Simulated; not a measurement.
MnPt3 under changes of volume

One of the cells (14.830 Å³/atom); the others are scaled copies at fixed shape and fractional positions:

```
Pt Mn
1.0
     3.90000    0.00000    0.00000
     0.00000    3.90000    0.00000
     0.00000    0.00000    3.90000
Pt Mn
3 1
Direct
  0.50000 0.50000 0.00000
  0.50000 0.00000 0.50000
  0.00000 0.50000 0.50000
  0.00000 0.00000 0.00000
```

* Program: an electronic-structure code
* Functional: PBE
* Potentials or basis: all-electron LAPW, scalar-relativistic
* Cutoff: 274 eV (chosen from the basis error)
* Basis error allowed: 0.001 eV/atom
* k mesh: 7 × 7 × 7
* Occupations: fermi-dirac, width 0.05 eV
* Spin: collinear spin, ferromagnetic start
* Starting moments: [0.0, 0.0, 0.0, 4.0] μB

```tsv
volume (Å³/atom)	energy over the lowest point (meV/atom)	pressure (GPa)	moment (μB per cell)
13.940	?	?	?
14.237	41.52	15.8	4.22
14.533	17.83	9.9	4.23
14.830	4.39	4.7	4.23
15.126	0.00	0.1	4.24
15.423	3.63	-3.9	4.24
15.720	14.33	-7.5	4.25
```

What does the run at 13.940 Å³/atom give?

Energy over the lowest point 76.79 meV/atom; pressure 22.4 GPa; moment 4.20 μB per cell.

Worked out: A Birch-Murnaghan fit of order 3 (a polynomial in V^(-2/3)) to the other rows has its minimum at 15.13 Å³/atom with B0 = V·E''(V) = 220 GPa and B' = 5.4. It gives 76.94 meV/atom at 13.940 Å³/atom, against the run's 76.79, and -dE/dV = 22.5 GPa, against 22.4. A straight line through the other rows of the moment, of slope 0.0183 μB per Å³/atom, extrapolates to 4.22 μB, against the run's 4.20.

Energies are extrapolated to zero smearing.

Run times: 7 timed runs behind this (PBE single point; inputs of 4 atoms) needed 25 to 28 s of wall time each (median 26 s), on 4 threads of Intel Xeon at 2.6 GHz (Ice Lake). Launch command: `dft run input.yaml --threads 4 --pin off --max-ram 12288MiB --backend cpu --events-out ev --progress --plain --runs-dir out`. The hosts were shared, and the program was a development build.
